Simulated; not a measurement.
BAsO4: the gap against volume

BAsO4, I-4, a = 4.486 Å, c = 6.814 Å. The structure is a COD entry; whether it is the stable form wasn't checked. The program: r2SCAN, PAW, 500 eV, Γ-centred 8×8×8 mesh on 6 atoms, Gaussian smearing 0.02 eV; no spin polarisation. Shape and atoms are relaxed at each volume; x = ln(V/V0) with V0 = 11.424 Å³/atom. The gap is read at the mesh points alone.

| x | gap y (eV) |
| --- | --- |
| -0.0619 | 5.615 |
| -0.0305 | ? |
| 0.0000 | 5.522 |
| 0.0296 | 5.476 |
| 0.0583 | 5.428 |

Problem. Fit a straight line to the other rows, give the volume deformation potential of the gap and its pressure coefficient, and predict the missing gap. B0 = 55.6 GPa.

Solution. Means x = 0.006500, y = 5.5103; Σ(Δx)² = 0.007938, ΣΔxΔy = -0.01229; the slope is their ratio. y = 5.5203 − 1.5487 x. The slope is the deformation potential a = dE_g/d ln V = -1.55 eV, and dE_g/dP = −a/B0 = 27.9 meV/GPa. At x = -0.0305 the fit asked for gives 5.568 eV. The run gave 5.568 eV, the same to the digits shown.

Semilocal functionals give gaps under the measured ones; changes of the gap mostly carry over better.

1 further run of this set didn't finish or converge.

Wall times with 6 atoms in the input, where recorded: r2SCAN cell relaxation, 2.4 min on one thread of Arm Neoverse V1; r2SCAN fixed-volume relaxation (4 runs), 2.7 to 3.4 min each on one thread of Intel Xeon Platinum 8259CL (Skylake/Cascade Lake). Each time covers all that its run computed. The hosts were shared, so the times are rough. The program was a development build.
